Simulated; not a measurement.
Runs of the program on SnO2. The structure is trigonal, space group R-3m (No. 166). Conventional cell: a = 3.234 Å, b = 3.234 Å, c = 14.402 Å, α = 90.00°, β = 90.00°, γ = 120.00°. Sn (site symmetry -3m) is surrounded by 6 O at 2.13 Å. O (site symmetry 3m) is surrounded by 3 Sn at 2.13 Å. Measurements of this composition are mostly on another form, of space group No. 136.

```csv
task,level,cutoff (eV),gap on the mesh (eV),pressure (GPa),V0 of scaled cells (Å³/atom),B0 (GPa),largest force (eV/Å)
band structure,r2SCAN,353,(b),-7.2,-,-,(a)
band structure,PBEsol,353,1.87,-5.1,-,-,0.40
band structure,LDA,353,1.78,-9.1,-,-,0.67
equation of state,r2SCAN,-,-,-,13.83,170,-
equation of state,PBEsol,-,-,-,13.98,156,-
```

Alike in all rows: potentials or basis all-electron LAPW, scalar-relativistic; no spin polarisation; cell as given; k mesh 10 × 10 × 10; smearing fermi-dirac 0.05 eV; basis error allowed 0.002 eV/atom.

Q: Estimate the missing entries.

A: (a) 0.63; (b) 2.44.

Caveats: spin-orbit coupling is left out, which moves the levels of the heavy elements (some runs); the cell was scaled at fixed shape and fractional positions, which overstates the stiffness of a crystal with free parameters, most of all of layers and chains (some runs).

A k mesh can miss the band edges, and the runs leave out spin-orbit coupling on Sn.

Not every run made on this cell is shown here.

Wall-clock times with 3 atoms in the input: PBEsol band structure, 30 s; LDA band structure, 33 s; r2SCAN band structure, 38 s; PBEsol equation of state, 2.9 min; r2SCAN equation of state, 3.7 min. They ran on 2 threads of Intel Xeon at 2.7 GHz. The times give a sense of scale, and aren't a controlled comparison. The hosts were shared, so the times are rough. The program was a development build.
